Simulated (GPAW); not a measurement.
# SmS (Fm-3m) in GPAW: a series of runs

Runs on SmS. Level: PBE. Tasks: band structure.

Program: GPAW 26.7.0. These are calculated values, not measurements. Logs are shortened: lines on timing, memory, paths and dates and some standing lists are left out, and cuts for length are marked. The log counts tension as positive stress, the text compression.

## (1) The crystal as given

The structure is cubic, space group Fm-3m (No. 225). Conventional cell: a = 5.880 Å, b = 5.880 Å, c = 5.880 Å, α = 90.00°, β = 90.00°, γ = 90.00°. Sm (site symmetry m-3m) is surrounded by 6 S at 2.94 Å. Around S (site symmetry m-3m) lie 6 Sm at 2.94 Å.

## (2) Band structure, PBE, collinear spin, ferromagnetic start

run.py

```python
from ase.dft.bandgap import bandgap
from ase.io import read, write
from gpaw import GPAW

atoms = read('SmS.xyz')
atoms.set_initial_magnetic_moments([5.0, 0.0])

calc = GPAW(mode='fd',
            h=0.16,
            xc='PBE',
            kpts={'size': (6, 6, 6), 'gamma': True},
            occupations={'name': 'fermi-dirac', 'width': 0.05},
            nbands=24,
            convergence={'density': 1e-05, 'energy': 1e-05},
            maxiter=150,
            txt='gpaw.txt')
atoms.calc = calc
energy = atoms.get_potential_energy()
forces = atoms.get_forces()
calc.write('gs.gpw')
write('result.traj', atoms)
print(f'Energy: {energy:.6f} eV')
print('Forces (eV/A):')
print(forces.round(4))
print('Moments:', calc.get_magnetic_moments().round(3))
print('Fermi level:', round(calc.get_fermi_level(), 4), 'eV')
print(f'Gap: {bandgap(calc)[0]:.4f} eV, direct: {bandgap(calc, direct=True)[0]:.4f} eV')

path = atoms.cell.bandpath('GXWKGLUWLK,UX', npoints=80, eps=1e-4)
bs_calc = calc.fixed_density(kpts=path, symmetry='off', nbands=37,
                             convergence={'bands': 'CBM+6.0', 'eigenstates': 1e-6}, txt='bands.txt')
bs = bs_calc.band_structure()
bs.write('bs.json')
print(f'Gap on the path: {bandgap(bs_calc)[0]:.4f} eV')
```

SmS.xyz

```xyz
2
Lattice="0.0000000000 2.9400000000 2.9400000000 2.9400000000 0.0000000000 2.9400000000 2.9400000000 2.9400000000 0.0000000000" Properties=species:S:1:pos:R:3 pbc="T T T"
Sm     2.9400000000      2.9400000000      2.9400000000
S      0.0000000000      0.0000000000      0.0000000000
```

Potentials or basis: GPAW PAW data sets (gpaw-data 1.2.1), fd.

Run with:

```bash
$ OMP_NUM_THREADS=1 python run.py
```

gpaw.txt:

```text
__  _  _
 | _ |_)|_||  |
 |__||  | ||/\| - 26.7.0

Input parameters:
  mode=FD(),
  convergence={'density': 1e-05, 'energy': 1e-05},
  h=0.16,
  kpts=MonkhorstPack(size=(6, 6, 6), gamma=True),
  maxiter=150,
  nbands=24,
  occupations=Occupations(name='fermi-dirac', width=0.05),
  xc=XC(name='PBE')

Diagonalizing LCAO Hamiltonian
Converting LCAO to fd mode

                Sm

       S

Atoms  # Å, Bohr magnetons
|   | symbol |        x |        y |        z |    initial magnetic moments |
|---|--------|----------|----------|----------|-----------------------------|
| 0 |     Sm | 2.940000 | 2.940000 | 2.940000 | ( 0.0000,  0.0000,  5.0000) |
| 1 |      S | 0.000000 | 0.000000 | 0.000000 | ( 0.0000,  0.0000,  0.0000) |

Unit cell  # Å
| periodic |        x |        y |        z |  lengths |    angles |
|----------|----------|----------|----------|----------|-----------|
|      yes | 0.000000 | 2.940000 | 2.940000 | 4.157788 | 60.000000 |
|      yes | 2.940000 | 0.000000 | 2.940000 | 4.157788 | 60.000000 |
|      yes | 2.940000 | 2.940000 | 0.000000 | 4.157788 | 60.000000 |

Number of symmetries: 48
Symmetry operations  # r_c * U_cc + t_c -> r_c
|    | kind |            matrix            |
|----|------|------------------------------|
|  0 |  σ   |  1, 0, 0,  1, 0,-1,  1,-1, 0 |
|  1 |  C2  |  1, 0, 0,  1,-1, 0,  1, 0,-1 |
|  2 |  E   |  1, 0, 0,  0, 1, 0,  0, 0, 1 |
|  3 |  σ   |  1, 0, 0,  0, 0, 1,  0, 1, 0 |
|  4 |  C4  |  1, 0,-1,  1, 0, 0,  1,-1, 0 |
|  5 |  S6  |  1, 0,-1,  1,-1, 0,  1, 0, 0 |
|  6 |  σ   |  1, 0,-1,  0, 1,-1,  0, 0,-1 |
|  7 |  C3  |  1, 0,-1,  0, 0,-1,  0, 1,-1 |
|  8 |  S6  |  1,-1, 0,  1, 0, 0,  1, 0,-1 |
|  9 |  C4  |  1,-1, 0,  1, 0,-1,  1, 0, 0 |
| 10 |  C3  |  1,-1, 0,  0,-1, 1,  0,-1, 0 |
| 11 |  σ   |  1,-1, 0,  0,-1, 0,  0,-1, 1 |
| 12 |  σ   |  0, 1, 0,  1, 0, 0,  0, 0, 1 |
| 13 |  C4  |  0, 1, 0,  0, 1,-1, -1, 1, 0 |
| 14 |  C3  |  0, 1, 0,  0, 0, 1,  1, 0, 0 |
| 15 |  S6  |  0, 1, 0, -1, 1, 0,  0, 1,-1 |
| 16 |  C2  |  0, 1,-1,  1, 0,-1,  0, 0,-1 |
| 17 |  σ   |  0, 1,-1,  0, 1, 0, -1, 1, 0 |
| 18 |  S4  |  0, 1,-1,  0, 0,-1,  1, 0,-1 |
| 19 |  C4  |  0, 1,-1, -1, 1, 0,  0, 1, 0 |
| 20 |  C3  |  0, 0, 1,  1, 0, 0,  0, 1, 0 |
| 21 |  σ   |  0, 0, 1,  0, 1, 0,  1, 0, 0 |
| 22 |  S6  |  0, 0, 1,  0,-1, 1, -1, 0, 1 |
| 23 |  C4  |  0, 0, 1, -1, 0, 1,  0,-1, 1 |
| 24 |  S4  |  0, 0,-1,  1, 0,-1,  0, 1,-1 |
| 25 |  C3  |  0, 0,-1,  0, 1,-1,  1, 0,-1 |
| 26 |  C2  |  0, 0,-1,  0,-1, 0, -1, 0, 0 |
| 27 |  S6  |  0, 0,-1, -1, 0, 0,  0,-1, 0 |
| 28 |  S4  |  0,-1, 1,  1,-1, 0,  0,-1, 0 |
| 29 |  C4  |  0,-1, 1,  0, 0, 1, -1, 0, 1 |
| 30 |  C2  |  0,-1, 1,  0,-1, 0,  1,-1, 0 |
| 31 |  σ   |  0,-1, 1, -1, 0, 1,  0, 0, 1 |
| 32 |  C3  |  0,-1, 0,  1,-1, 0,  0,-1, 1 |
| 33 |  S6  |  0,-1, 0,  0, 0,-1, -1, 0, 0 |
| 34 |  S4  |  0,-1, 0,  0,-1, 1,  1,-1, 0 |
| 35 |  C2  |  0,-1, 0, -1, 0, 0,  0, 0,-1 |
| 36 |  C2  | -1, 1, 0,  0, 1, 0,  0, 1,-1 |
| 37 |  S6  | -1, 1, 0,  0, 1,-1,  0, 1, 0 |
| 38 |  S4  | -1, 1, 0, -1, 0, 1, -1, 0, 0 |
| 39 |  C3  | -1, 1, 0, -1, 0, 0, -1, 0, 1 |
| 40 |  S6  | -1, 0, 1,  0, 0, 1,  0,-1, 1 |
| 41 |  C2  | -1, 0, 1,  0,-1, 1,  0, 0, 1 |
| 42 |  C3  | -1, 0, 1, -1, 1, 0, -1, 0, 0 |
| 43 |  S4  | -1, 0, 1, -1, 0, 0, -1, 1, 0 |
| 44 |  C2  | -1, 0, 0,  0, 0,-1,  0,-1, 0 |
| 45 |  i   | -1, 0, 0,  0,-1, 0,  0, 0,-1 |
| 46 |  σ   | -1, 0, 0, -1, 1, 0, -1, 0, 1 |
| 47 |  C2  | -1, 0, 0, -1, 0, 1, -1, 1, 0 |

BZ-sampling:
  Number of BZ points: 216
  Number of IBZ points: 16

  Monkhorst-Pack size: [6, 6, 6]
  Monkhorst-Pack shift: [0.08333333333333333, 0.08333333333333333, 0.08333333333333333]

K-points  # in reciprocal-cell coordinates
|     |                                coordinates |     weight |
|-----|--------------------------------------------|------------|
|   0 | (  0.00000000,   0.00000000,   0.00000000) | 0.00462963 |
|   1 | (  0.16666667,   0.16666667,   0.00000000) | 0.02777778 |
|   2 | (  0.16666667,   0.16666667,   0.16666667) | 0.03703704 |
|   3 | (  0.33333333,   0.16666667,   0.16666667) | 0.05555556 |
|   4 | (  0.33333333,   0.33333333,  -0.33333333) | 0.05555556 |
|   5 | (  0.33333333,   0.33333333,   0.00000000) | 0.02777778 |
|   6 | (  0.33333333,   0.33333333,   0.16666667) | 0.11111111 |
|   7 | (  0.33333333,   0.33333333,   0.33333333) | 0.03703704 |
|   8 | (  0.50000000,   0.33333333,  -0.33333333) | 0.11111111 |
|   9 | (  0.50000000,   0.33333333,  -0.16666667) | 0.05555556 |
| ... |                                            |            |
|  15 | (  0.50000000,   0.50000000,   0.50000000) | 0.01851852 |

Uniform wave function grid shape: (np.int64(20), np.int64(20), np.int64(20))
Spin-components: 2 (collinear spins)
Bands:           24
Projectors:      13
Spin-degeneracy: 1
Datatype:        complex128

Parallelization:
  kpt:    1
  domain: 1
  band:   1

Density:
  Valence electrons: 22.0
  Components: 2
  Grid points: [20 20 20]
  Charge: 0.0  # |e|

Potential:
  Grid points: [20 20 20]

species:
  Sm:
    name:    Samarium
    Z:       62.0
    valence: 16
    core:    46
    charge:  0.0  # [|e|]
    compensation charges:
      type: gauss
      rc: 0.35  # [Å]
      lmax: 2
    cutoffs:
      filter: 1.17  # [Å]
      core: 1.94  # [Å]
    projectors
    | kind |    occ | energy [eV] | rcut [Å] |
    |------|--------|-------------|----------|
    |   5s |  2.000 |     -43.270 |    1.164 |
    |   6s |  2.000 |      -3.583 |    1.164 |
    |   5p |  6.000 |     -23.232 |    1.164 |
    |   6p |  0.000 |      -1.208 |    1.164 |
    |   5d |  0.000 |      -1.682 |    1.164 |
    |   4f |  6.000 |      -2.465 |    1.164 |
    |    d |        |      25.529 |    1.164 |
    |    f |        |      24.746 |    1.164 |

    Using partial waves for Sm as LCAO basis

  S:
    name:    Sulfur
    Z:       16.0
    valence: 6
    core:    10
    charge:  0.0  # [|e|]
    compensation charges:
      type: gauss
      rc: 0.24  # [Å]
      lmax: 2
    cutoffs:
      filter: 1.77  # [Å]
      core: 1.66  # [Å]
    projectors
    | kind |    occ | energy [eV] | rcut [Å] |
    |------|--------|-------------|----------|
    |   3s |  2.000 |     -17.254 |    0.974 |
    |   3p |  4.000 |      -7.008 |    0.979 |
    |    s |        |       9.957 |    0.974 |
    |    p |        |      20.203 |    0.979 |
    |    d |        |       0.000 |    0.900 |

    Using partial waves for S as LCAO basis

Reference energy: -294595.389615  # eV

eigensolver:
  PPCG
  Converge bands: occupied
  niter=2

density mixing:
  MSR1-Mixer
  Pratt-step length: 0.05
  Maximum mixing coefficient: 0.75
  Old densities: 10
  SVD Regularization: 0.005
  Good broyden scale: 1.0
  Trust region scale: 1.0
  Backstep threshold: 4.0
  History deletion threshold: 6.0
  Fourier metric: weight=20.0, sigma=0.015

occupation numbers:
  Fermi-Dirac:
    width: 0.0500  # eV

FastPoissonSolver using
    Stencil: 12*3+1=37 point O(h^6) finite-difference Laplacian
    FFT axes: [np.int64(0), np.int64(1), np.int64(2)]
    FST axes: []

xc functional:
  name: PBE with 2 nearest neighbor stencil
interpolation: tri-quintic # 5. degree polynomial

convergence criteria:
- Maximum integral of absolute [dens]ity change: 1e-05 electrons / valence electron
- Maximum [total energy] change in last 3 cyles: 1e-05 eV / valence electron
- Maximum integral of absolute [eigenst]ate change: 4e-08 eV^2 / valence electron
maximum number of iterations: 150

SCF iterations
|iter     | |      energy | eigst |  dens |  magmom |
|---------|-|-------------|-------|-------|---------|
|iter:   1| |  -19.013469 | +0.46 |       |  +5.0078|
|iter:   2| |  -16.583512 | -0.55 | -0.60 |  +4.9512|
|iter:   3| |  -16.458985 | -1.46 | -1.06 |  +4.9941|
|iter:   4| |  -16.584343 | -1.20 | -1.10 |  +5.2364|
|iter:   5| |  -16.725752 | -1.62 | -1.07 |  +5.4879|
|iter:   6| |  -16.547555 | -1.77 | -1.15 |  +5.6571|
|iter:   7| |  -16.534312 | -1.81 | -1.49 |  +5.8724|
|iter:   8| |  -16.529631 | -2.85 | -1.77 |  +5.9193|
|iter:   9| |  -16.527260 | -3.26 | -2.01 |  +5.9492|
|iter:  10| |  -16.527442 | -4.24 | -2.84 |  +5.9510|
|iter:  11| |  -16.527583 | -4.69 | -3.16 |  +5.9542|
|iter:  12| |  -16.527581c| -5.92 | -4.07 |  +5.9542|
|iter:  13| |  -16.527579c| -6.80 | -4.61 |  +5.9542|
|iter:  14| |  -16.527580c| -7.60c| -5.21c|  +5.9542|

Converged in 14 steps
Energy contributions relative to reference atoms: (reference = -294595.389615)

Energy contributions:
  Kinetic:          -0.343913
  Coulomb:          -1.366869
  Zero:              0.763271
  External:          0.000000
  Xc:              -15.528874
  Entropy:          -0.102390
  Spinorbit:         0.000000
  ----------------------------
  Free energy:     -16.578775
  Extrapolated:    -16.527580

dipole moment: (-18.832439, -18.832439, -18.832439)  # |e|*Ang

Total magnetic moment: (0.000000, 0.000000, 5.954235)

Local magnetic moments
|        x |        y |         z |
|----------|----------|-----------|
| 0.000000 | 0.000000 |  5.544659 |  # Sm   0
| 0.000000 | 0.000000 | -0.066064 |  # S    1

Fermi level: 8.618
Eigenvalues  # (at kpt = [0.000, 0.000, 0.000])
| band index |      eig [eV] | occ [0-1] |      eig [eV] | occ [0-1] |
|------------|---------------|-----------|---------------|-----------|
|          0 |       -31.342 |     1.000 |       -28.707 |     1.000 |
|        ... |               |           |               |           |
|          2 |       -10.884 |     1.000 |        -8.892 |     1.000 |
|          3 |       -10.882 |     1.000 |        -8.890 |     1.000 |
|          4 |        -4.947 |     1.000 |        -4.936 |     1.000 |
|          5 |         5.826 |     1.000 |         5.977 |     1.000 |
|          6 |         5.826 |     1.000 |         5.977 |     1.000 |
|          7 |         5.827 |     1.000 |         5.978 |     1.000 |
|          8 |         8.330 |     0.997 |        10.335 |     0.000 |
|          9 |         8.576 |     0.695 |        10.336 |     0.000 |
|         10 |         8.576 |     0.695 |        10.336 |     0.000 |
|         11 |         8.580 |     0.678 |        10.395 |     0.000 |
|         12 |         8.911 |     0.003 |        11.222 |     0.000 |
|         13 |         8.911 |     0.003 |        11.222 |     0.000 |
|         14 |         8.913 |     0.003 |        11.999 |     0.000 |
|         15 |         9.586 |     0.000 |        12.528 |     0.000 |
|         16 |         9.587 |     0.000 |        12.528 |     0.000 |
|         17 |         9.587 |     0.000 |        12.532 |     0.000 |
|        ... |               |           |               |           |
|         23 |        21.509 |     0.000 |        22.178 |     0.000 |

No gap
No difference between direct/indirect transitions

Forces  # eV/Ang
|        x |       y |        z |
|----------|---------|----------|
| -0.00000 | 0.00000 | -0.00000 |  # Sm   0
|  0.00000 | 0.00000 | -0.00000 |  # S    1

# Writing to gs.gpw (mode='')
```

It took 3.5 min on 1 thread of AMD EPYC 9R45 (Zen 5), shared host; peak memory 1.1 GiB.

What came out:

- Free energy: -16.5788 eV
- Band gap along the path: none (metal or under the smearing width)
- Net moment: 5.95 μB per cell
- Site moments: Sm +5.54; S -0.07 μB

Levels at the corners of the path, in eV from the Fermi level:
Spin up:
| point | band 11 | band 12 | band 13 | band 14 | band 15 | band 16 | band 17 | band 18 | band 19 | band 20 |
| --- | --- | --- | --- | --- | --- | --- | --- | --- | --- | --- |
| Γ | -0.04 | -0.04 | 0.29 | 0.29 | 0.30 | 0.97 | 0.97 | 0.97 | 1.12 | 1.89 |
| X | -0.16 | -0.12 | -0.12 | -0.11 | 0.14 | 0.14 | 3.10 | 3.63 | 4.75 | 4.81 |
| W | -0.14 | -0.14 | -0.11 | -0.11 | -0.03 | 1.92 | 1.92 | 3.82 | 4.12 | 4.83 |
| K | -0.17 | -0.13 | -0.12 | -0.11 | 0.00 | 0.82 | 3.73 | 4.15 | 4.26 | 4.70 |
| Γ | -0.04 | -0.04 | 0.29 | 0.29 | 0.30 | 0.97 | 0.97 | 0.97 | 1.12 | 1.89 |
| L | -0.20 | -0.12 | -0.12 | -0.09 | -0.03 | 3.14 | 3.29 | 3.71 | 3.71 | 6.87 |
| U | -0.17 | -0.13 | -0.12 | -0.11 | 0.00 | 0.82 | 3.73 | 4.15 | 4.26 | 4.70 |
| W | -0.14 | -0.14 | -0.11 | -0.11 | -0.03 | 1.92 | 1.92 | 3.82 | 4.12 | 4.83 |
| L | -0.20 | -0.12 | -0.12 | -0.09 | -0.03 | 3.14 | 3.29 | 3.71 | 3.71 | 6.87 |
| K | -0.17 | -0.13 | -0.12 | -0.11 | 0.00 | 0.82 | 3.73 | 4.15 | 4.26 | 4.70 |
| U | -0.17 | -0.13 | -0.12 | -0.11 | 0.00 | 0.82 | 3.73 | 4.15 | 4.26 | 4.70 |
| X | -0.16 | -0.12 | -0.12 | -0.11 | 0.14 | 0.14 | 3.10 | 3.63 | 4.75 | 4.81 |
Spin down:
```csv
point,band 6,band 7,band 8,band 9,band 10,band 11
Γ,-2.64,-2.64,-2.64,1.72,1.72,1.72
X,-3.67,-2.94,-2.94,-0.32,3.59,3.68
W,-4.04,-3.51,-3.51,2.08,2.08,3.68
K,-3.97,-3.62,-3.42,1.01,3.31,3.56
Γ,-2.64,-2.64,-2.64,1.72,1.72,1.72
L,-5.21,-3.88,-3.88,2.70,3.47,3.47
U,-3.97,-3.62,-3.42,1.01,3.31,3.56
W,-4.04,-3.51,-3.51,2.08,2.08,3.68
L,-5.21,-3.88,-3.88,2.70,3.47,3.47
K,-3.97,-3.62,-3.42,1.01,3.31,3.56
U,-3.97,-3.62,-3.42,1.01,3.31,3.56
X,-3.67,-2.94,-2.94,-0.32,3.59,3.68
```

Caveat: one-centre terms of the f shell are cut off; the real-space grid adds noise to forces; the magnetic or orbital state may not be the lowest; this data set isn't filtered on real-space grids, so forces and energies are noisy; spin-orbit coupling is left out, which moves the levels of the heavy elements; without U or exact exchange the f levels are misplaced, which can close gaps and shift moments and volumes. The state reached can hang on the start; a lower one may exist.

[end of part 1 of 2]
